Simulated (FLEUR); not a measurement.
# SnS2 (Berndtite-2T) (P-3m1) in FLEUR: a series of runs, part 2 of 2

FLEUR MaX-R8.1 (patched build s14).

## Step 7: Equation of state, PBE, 23.33 Å³/atom (volume scaled by 1.04)

The input, inp.xml:

```xml
<?xml version="1.0" encoding="UTF-8" standalone="no"?>
<fleurInput fleurInputVersion="0.39">
   <comment>
      SnS2                                                                                                
   </comment>
   <calculationSetup>
      <cutoffs Kmax="4.19" Gmax="13.0" GmaxXC="13.0" numbands="0"/>
      <scfLoop itmax="60" minDistance="0.00001" maxIterBroyd="15" imix="Anderson" alpha="0.05" precondParam="0.0" spinf="2.0"/>
      <coreElectrons ctail="T" frcor="F" kcrel="0" coretail_lmax="0"/>
      <xcFunctional name="pbe" relativisticCorrections="F"/>
      <magnetism jspins="1"/>
      <soc l_soc="F" theta="0.0" phi="0.0" spav="F"/>
      <expertModes spex="0" secvar="F"/>
      <geometryOptimization l_f="F" forcealpha="1.0" forcemix="BFGS" epsdisp="0.0005" epsforce="0.0002"/>
      <ldaU l_linMix="F" mixParam="0.05" spinf="1.0"/>
   </calculationSetup>
   <cell>
      <bzIntegration valenceElectrons="34.0" mode="hist" fermiSmearingEnergy="0.00183747">
         <kPointListSelection listName="default-1"/>
         <!-- k-points included here -->
         <xi:include xmlns:xi="http://www.w3.org/2001/XInclude" href="kpts.xml"> </xi:include>
      </bzIntegration>
      <!-- symmetry operations included here -->
      <xi:include xmlns:xi="http://www.w3.org/2001/XInclude" href="sym.xml"> </xi:include>
      <bulkLattice scale="1.0131594038">
         <bravaisMatrix>
            <row-1>    6.8767133674193994     0.0000000000000000     0.0000000000000000</row-1>
            <row-2>   -3.4383566837096997     5.9554084707829533     0.0000000000000000</row-2>
            <row-3>    0.0000000000000000     0.0000000000000000    11.0889128991528008</row-3>
         </bravaisMatrix>
      </bulkLattice>
   </cell>
   <atomSpecies>
      <species name="Tin (Sn)" element="Sn" atomicNumber="50">
         <mtSphere radius="2.37" gridPoints="811" logIncrement="0.016"/>
         <atomicCutoffs lmax="10" lnonsphr="8"/>
         <electronConfig flipSpins="F">
            <coreConfig>(1s1/2) (2s1/2) (2p1/2) (2p3/2) (3s1/2) (3p1/2) (3p3/2) (3d3/2) (3d5/2)</coreConfig>
            <valenceConfig>(4s1/2) (4p1/2) (4p3/2) (5s1/2) (4d3/2) (4d5/2) (5p1/2) (5p3/2)</valenceConfig>
            <stateOccupation state="(5p1/2)" spinUp="0.333333" spinDown="0.333333"/>
            <stateOccupation state="(5p3/2)" spinUp="0.666667" spinDown="0.666667"/>
         </electronConfig>
         <energyParameters s="5" p="5" d="4" f="4"/>
         <lo type="SCLO" l="0" n="4" eDeriv="0"/>
         <lo type="SCLO" l="1" n="4" eDeriv="0"/>
         <lo type="SCLO" l="1" n="4" eDeriv="1"/>
         <lo type="SCLO" l="2" n="4" eDeriv="2"/>
         <lo type="SCLO" l="3" n="4" eDeriv="2"/>
      </species>
      <species name="Sulfur (S)" element="S" atomicNumber="16">
         <mtSphere radius="1.98" gridPoints="675" logIncrement="0.017"/>
         <atomicCutoffs lmax="8" lnonsphr="6"/>
         <electronConfig flipSpins="F">
            <coreConfig>(1s1/2) (2s1/2) (2p1/2) (2p3/2)</coreConfig>
            <valenceConfig>(3s1/2) (3p1/2) (3p3/2)</valenceConfig>
            <stateOccupation state="(3p1/2)" spinUp="0.666667" spinDown="0.666667"/>
            <stateOccupation state="(3p3/2)" spinUp="1.333333" spinDown="1.333333"/>
         </electronConfig>
         <energyParameters s="3" p="3" d="3" f="4"/>
         <lo type="SCLO" l="0" n="3" eDeriv="2"/>
         <lo type="SCLO" l="1" n="3" eDeriv="2"/>
         <lo type="SCLO" l="2" n="3" eDeriv="2"/>
         <lo type="SCLO" l="3" n="4" eDeriv="2"/>
      </species>
   </atomSpecies>
   <atomGroups>
      <atomGroup species="Tin (Sn)">
         <relPos label="                   1">.0000000000 .0000000000 .0000000000</relPos>
         <force calculate="T" relaxXYZ="TTT"/>
      </atomGroup>
      <atomGroup species="Sulfur (S)">
         <relPos label="                   2">-1.000/3.000 1.000/3.000 -1.000/4.000</relPos>
         <relPos label="                   3">1.000/3.000 -1.000/3.000 1.000/4.000</relPos>
         <force calculate="T" relaxXYZ="TTT"/>
      </atomGroup>
   </atomGroups>
   <output dos="F" band="F" slice="F">
      <checks vchk="F" cdinf="F"/>
      <bandDOS minEnergy="-.5*Htr" maxEnergy="0.5*Htr" sigma="0.015" storeEVData="T"/>
      <vacuumDOS vacdos="F" integ="F" star="F" nstars="0" locx1="0.0" locy1="0.0" locx2="0.0" locy2="0.0" nstm="0" tworkf="0.0"/>
      <unfoldingBand unfoldBand="F" supercellX="1" supercellY="1" supercellZ="1"/>
      <plotting iplot="0" polar="F">
         <plot TwoD="T" vec1="  1.0  0.0  0.0" vec2="  0.0  1.0  0.0" vec3="  0.0  0.0  1.0" zero="  0.0  0.0  0.0" file="plot"/>
      </plotting>
      <chargeDensitySlicing numkpt="0" minEigenval="0.0" maxEigenval="0.0" nnne="0" pallst="F"/>
      <specialOutput eonly="F"/>
      <magneticCircularDichroism mcd="F" energyLo="-10.0" energyUp="0.0"/>
   </output>
  <!-- We include the file relax.xml here to enable relaxations (see documentation) -->
  <xi:include xmlns:xi="http://www.w3.org/2001/XInclude" href="relax.xml"> <xi:fallback/> </xi:include>
</fleurInput>
```

The run is started by

```console
> inpgen -f crystal.txt -profile fastHighL
> # inp.xml edited to the form shown
> fleur
```

Results (log left out):

```yaml
Free_energy: -189868.0539 eV
Band_gap_on_the_k_mesh: 1.38 eV, indirect (least direct gap 1.74 eV)
Valence_electrons_inside_the_program's_atomic_spheres: Sn 19.47; S 3.80 (radii Sn 2.37, S 1.98 bohr)
```

Caveat: the plane-wave cutoff is short for the semicore states, which can make moduli rough; spin-orbit coupling is left out, which moves the levels of the heavy elements; an odd mesh through Γ misses points on the zone boundary, where band edges often lie; this functional lacks dispersion, which binds the layers, so the pressure and a relaxed spacing across them are unreliable.

## Step 8: Equation of state, PBE, 23.78 Å³/atom (volume scaled by 1.06)

inp.xml, as its differences from that of step 7:

```diff
@@ -24,3 +24,3 @@
       <xi:include xmlns:xi="http://www.w3.org/2001/XInclude" href="sym.xml"> </xi:include>
-      <bulkLattice scale="1.0131594038">
+      <bulkLattice scale="1.0196128224">
          <bravaisMatrix>
```

The run is started by

```console
> inpgen -f crystal.txt -profile fastHighL
> # inp.xml edited to the form shown
> fleur
```

It converged, with:

- Free energy: -189868.0565 eV
- Band gap on the k mesh: 1.34 eV, indirect (least direct gap 1.64 eV)
- Valence electrons inside the program's atomic spheres: Sn 19.46; S 3.79 (radii Sn 2.37, S 1.98 bohr)

Caveat: the plane-wave cutoff is short for the semicore states, which can make moduli rough; spin-orbit coupling is left out, which moves the levels of the heavy elements; an odd mesh through Γ misses points on the zone boundary, where band edges often lie; this functional lacks dispersion, which binds the layers, so the pressure and a relaxed spacing across them are unreliable.

## Step 9: Equation of state, PBE

Potentials or basis: all-electron, FLAPW.

This step only gathers the single runs of the series.

What came out:

```
Equilibrium volume                        : 23.65 Å³/atom
Bulk modulus at fixed shape and positions : 72 GPa
```

Energy against volume, from the lowest point:
```csv
volume (Å³/atom),energy (meV/atom)
21.086,77.26
21.535,50.47
21.983,30.05
22.432,15.36
22.880,5.82
23.329,0.84
23.778,0.00
```

Caveat: the plane-wave cutoff is short for the semicore states, which can make moduli rough; the cell was scaled at fixed shape and fractional positions, which overstates the stiffness of a crystal with free parameters, most of all of layers and chains; this functional lacks dispersion, which binds the layers, so the pressure and a relaxed spacing across them are unreliable.
